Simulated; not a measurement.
Set up this calculation, as the native input.

- Task: band structure
- Functional: PBE0
- Potentials or basis: built-in PAW
- Cutoff: 420 eV (not typed: the program's choice for these potentials)
- k mesh: 6 × 6 × 4
- Occupations: fermi-dirac, width 0.05 eV
- Spin: no spin polarisation
- Path: [["G", "M", "K", "G", "A", "L", "H", "A"], ["L", "M"], ["K", "H"]]
- Points for each segment of the path: 4

The system is Cd2SeS.

```
CELL_PARAMETERS angstrom
4.29765 0.00000 0.00000
-2.14883 3.72188 0.00000
0.00000 0.00000 7.00787
ATOMIC_POSITIONS crystal
Cd 0.33333 0.66667 0.00964
Cd 0.00000 0.00000 0.49023
Se 0.33333 0.66667 0.62575
S 0.00000 0.00000 0.12238
```

The cell comes from a database or a generator and needn't be the stable form of this composition.

These files were run (other wordings do the same):

input

```
crystal:
  lattice:
    - [4.2976524075, 0.0, 0.0]
    - [-2.1488262038, 3.7218761616, 0.0]
    - [0.0, 0.0, 7.0078730001]
  atoms:
    - { symbol: Cd, position: [0.3333333333, 0.6666666667, 0.009644] }
    - { symbol: Cd, position: [0.0, 0.0, 0.490227] }
    - { symbol: Se, position: [0.3333333333, 0.6666666667, 0.625746] }
    - { symbol: S, position: [0.0, 0.0, 0.122382] }
hamiltonian:
  xc: pbe0
  pseudopotentials: { kind: paw }
kpoints:
  mp_grid: { grid: [6, 6, 4] }
  band_path:
    path:
      - [[0.0, 0.0, 0.0], [0.5, 0.0, 0.0], [0.3333333333, 0.3333333333, 0.0], [0.0, 0.0, 0.0], [0.0, 0.0, 0.5], [0.5, 0.0, 0.5], [0.3333333333, 0.3333333333, 0.5], [0.0, 0.0, 0.5]]
      - [[0.5, 0.0, 0.5], [0.5, 0.0, 0.0]]
      - [[0.3333333333, 0.3333333333, 0.0], [0.3333333333, 0.3333333333, 0.5]]
    npoints: 4
scf:
  occupations: { method: fermi_dirac, width: 0.05 }
  n_extra_bands: 10
output:
  forces: true
  stress: true
  eigenvalues: true
  fatbands: false
```

It gave:

The pressure is -1.6 GPa. The largest force is 0.022 eV/Å and the band gap on the k mesh is 2.24 eV, direct. The band gap along the path is 2.24 eV, direct.

Caveat: the PAW data sets come from PBE, with cores solved anew for the run's functional, which leaves a small shift of forces and pressure; the thresholds are loose for stress.

It took 2.1 min on 1 × NVIDIA H100 80GB HBM3 with 2 threads of AMD EPYC 7R13 Processor (Zen 3), on a shared host, peak memory 4.1 GiB.
